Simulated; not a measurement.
An input for AlSb

System: AlSb, an experimental structure (space group F-43m); the cell holds 2 atoms. Source: COD entry 1011365, which need not be the ambient phase.

Level of theory: development build ahead of 0.2.0, DFT, PBE, PAW, plane waves, scalar-relativistic.

```yaml
crystal:
  lattice:
    - [0.0, 3.063, 3.063]
    - [3.063, 0.0, 3.063]
    - [3.063, 3.063, 0.0]
  atoms:
    - { symbol: Al, position: [0.0, 0.0, 0.0] }
    - { symbol: Sb, position: [0.75, 0.75, 0.75] }
hamiltonian:
  xc: pbe
  pseudopotentials: { kind: paw }
basis:
  ecutwfc: 420
kpoints:
  mp_grid: { grid: [8, 8, 8] }
scf:
  occupations: { method: gaussian, width: 0.05 }
  lower_state_search: "off"
  mixing: { betta: 0.3 }
output:
  forces: true
  stress: true
```

Gaps of semilocal functionals run low against measured ones.

The run was started with:
```sh
dft run input.yaml --threads 2 --pin off --max-ram 5120MiB --backend cpu --events-out ev --progress --plain --runs-dir out
```

Machine: 2 threads of Arm Neoverse V1, on a shared host.

Does the program run this input?

No, it refuses it: YAML parse error: error: line 19 column 13: unknown field `betta`, expected one of algorithm, preconditioner, beta, beta_mag, beta_mag_transverse, tau, ndim, q_tf, eps_inf, rho_ref, vacuum_switching, restart, globalisation, spin_hold, negative_modes [...]

What has to change?

The fault: misspelt key scf.mixing.betta. The key is scf.mixing.beta. Without it the same cell converges in 6 iterations, with a gap of 1.21 eV on the k-mesh.
